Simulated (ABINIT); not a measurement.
PtSeS:

```
Pt Se S
1.0
     3.68248    0.00000    0.00000
    -1.84124    3.18912    0.00000
     0.00000    0.00000    5.42638
Pt Se S
1 1 1
Cartesian
  0.0000 2.1261 0.0438
  0.0000 0.0000 4.1331
  1.8412 1.0630 1.2495
```

The cell comes from a database or a generator and needn't be the stable form of this composition.

Base run:

* Program: ABINIT 10.8.3 (patched build)
* Functional: PBEsol
* Potentials or basis: JTH PAW PBE v2.0
* Cutoff: 544 eV
* k mesh: 8 × 8 × 5
* Occupations: fermi-dirac, width 0.05 eV
* Spin: no spin polarisation

Its results: band gap on the k mesh 0.46 eV, indirect (least direct gap 0.77 eV); pressure -4.5 GPa; largest force 0.405 eV/Å.

Question: The run is repeated on the same cell with these changes: functional from PBEsol to r2SCAN; cutoff from 544 eV to 653 eV; fine-grid cutoff from 1088.46 eV to 1251.72 eV. What comes out?

Answer: Band gap on the k mesh 0.63 eV, indirect (least direct gap 0.99 eV); pressure -2.6 GPa; largest force 0.302 eV/Å.

Caveats: the PAW data sets were made with another functional, which shifts forces and pressure a little; spin-orbit coupling is left out, which moves the levels of the heavy elements; the mesh misses the band edges, which the band path finds closer together (some runs); this functional lacks dispersion, which binds the layers, so the pressure and a relaxed spacing across them are unreliable (some runs).

Wall-clock times with 3 atoms in the input: PBEsol band structure, 2.3 min; r2SCAN band structure, 7.6 min. They ran on one thread of AMD EPYC 7R43 (Zen 3). Launch command: `abinit run.abi > log 2>&1`. The times give a sense of scale, and aren't a controlled comparison. The hosts were shared, so the times are rough.
